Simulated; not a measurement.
Write the native input for the program that does the following.

- Task: relaxation of cell and atoms
- Functional: BLYP
- Potentials or basis: built-in PAW
- Cutoff: 420 eV (not typed: the program's choice for these potentials)
- k mesh: 10 × 10 × 10
- Occupations: fermi-dirac, width 0.05 eV
- Spin: no spin polarisation

The system is SiC (Moissanite 3C).

```
Si C
1.0
     0.00000    2.17900    2.17900
     2.17900    0.00000    2.17900
     2.17900    2.17900    0.00000
Si C
1 1
Direct
  0.00000 0.00000 0.00000
  0.75000 0.75000 0.75000
```

The input as run:

input.yaml

```yaml
crystal:
  lattice:
    - [0.0, 2.179, 2.179]
    - [2.179, 0.0, 2.179]
    - [2.179, 2.179, 0.0]
  atoms:
    - { symbol: Si, position: [0.0, 0.0, 0.0] }
    - { symbol: C, position: [0.75, 0.75, 0.75] }
hamiltonian:
  xc: blyp
  pseudopotentials: { kind: paw }
kpoints:
  mp_grid: { grid: [10, 10, 10] }
scf:
  occupations: { method: fermi_dirac, width: 0.05 }
output:
  forces: true
  stress: true
relax:
  f_tol: 0.01
  max_steps: 40
  cell: { stress_tol: 0.05 }
```

Potentials or basis: built-in PAW.

Command:

```console
$ dft run input.yaml --threads 2 --pin off --max-ram 5120MiB --backend cpu --events-out ev --progress --plain --runs-dir out
```

It gave:

| Quantity | Value |
| --- | --- |
| Relaxed volume | 10.73 Å³/atom |
| Relaxed cell | a = 3.120 Å, b = 3.120 Å, c = 3.120 Å, α = 60.00°, β = 60.00°, γ = 60.00° |
| Space group after relaxing (to 0.05 Å) | F-43m (No. 216) |
| Energy gained by relaxing | 9.1 meV/atom |
| Ionic steps | 7 |
| Pressure after relaxing | 0.0 GPa |
| Band gap on the k mesh | 1.73 eV |

Caveat: the plane-wave basis is chosen anew once the cell has moved, so the energies of steps on either side of that aren't comparable; the pressure holds a Pulay correction of +0.4 GPa for the finite cutoff; the PAW data sets come from PBE, with cores solved anew for the run's functional, which leaves a small shift of forces and pressure.

It took 4 s on 2 threads of Arm Neoverse V1 (shared host), peak memory 0.27 GiB.
